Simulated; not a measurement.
# NaCuO2 (C2/m): does the start matter?

Computed with an electronic-structure code (plane waves, PAW): PBEsol+U, U_eff = 7.0 eV (Dudarev form) on Cu d, fully localised double counting, scalar-relativistic datasets, 420 eV, PAW set soft_2 (made for PBE), 8×8×4 mesh, Gaussian smearing of 0.05 eV.

```
CELL_PARAMETERS angstrom
3.17703 -1.37400 0.00000
3.17703 1.37400 0.00000
-3.12159 0.00000 5.24583
ATOMIC_POSITIONS crystal
Na 0.50000 0.50000 0.50000
Cu 0.00000 0.00000 0.00000
O 0.65500 0.65500 0.23000
O 0.34500 0.34500 0.77000
```

The structure is that of a cell as deposited in COD, unrelaxed.

Cell and atoms stay fixed, and the cell was started in 11 ways, without spin–orbit coupling. The starts were built for 8 d electrons on Cu, a formal count that the converged states needn't keep. Starting moments of the plain starts: Cu2 2.00 μB (atoms counted from 1).

Energies count from the lowest free state found; constrained states (a lock kept on the moments, or spin off) can lie above or below free ones. A natural orbital (eigenvector of a shell's occupation matrix) is counted as filled above 0.75 (0.9 in a metal) and as partly filled from 0.35 up to that; ↑ and ↓ are the spin channels.

```tsv
state	reached from	ΔE (meV/atom)	gap (eV)	P (GPa)	cell spin moment (μB)	site spin moments (μB)	shell filling	Hubbard energy (eV/cell)	flags
1	random orbitals: random mixtures, high spin (draw 2); random orbitals: random mixtures, high spin (draw 5); random orbitals: single harmonics, high spin (draw 6); 8 more	0.0	0.70	-0.3	0.00	under 0.05	Cu 4↑(+1 partly) 4↓(+1 partly), 9.29 e	1.72	starting moments lost
```

The lowest free state (state 1) has a gap of 0.70 eV. Its natural occupations are Cu2 spin up: 0.67 0.98 1.00 1.00 1.00; Cu2 spin down: 0.67 0.98 1.00 1.00 1.00. Since all bands are wholly filled or empty, the fractional occupations (0.67) come from mixing of the shell with the neighbours' orbitals (covalency), not from partly filled bands.

All 11 free starts end within 3 meV/atom of the lowest, so here the result hardly hangs on the start.

No free run keeps a moment, although the starts had them: at this level and in this cell the compound is non-magnetic, with 9.29 electrons in the corrected shell shared equally between the spins.

In the lowest free state the fixed cell carries forces up to 0.17 eV/Å; relaxing would change energies and could change the order of close states.

The lowest state found needn't be the ground state of this level of theory. U is one value of a scan, not fitted to this compound, so the states needn't resemble the real material's. Gaps are Kohn–Sham gaps over the k-mesh alone and may be smaller between its points.

Timing: 11 timed runs behind this (inputs of 4 atoms) took 5.2 to 24 s of wall time each (median 7.8 s), on 2 threads of AMD EPYC 9R45 (Zen 5). Launch command: `dft run input.yaml --threads 2 --pin off --max-ram 3072MiB --backend cpu --events-out ev --progress --plain --runs-dir out`. The hosts were shared, and the program was a development build.
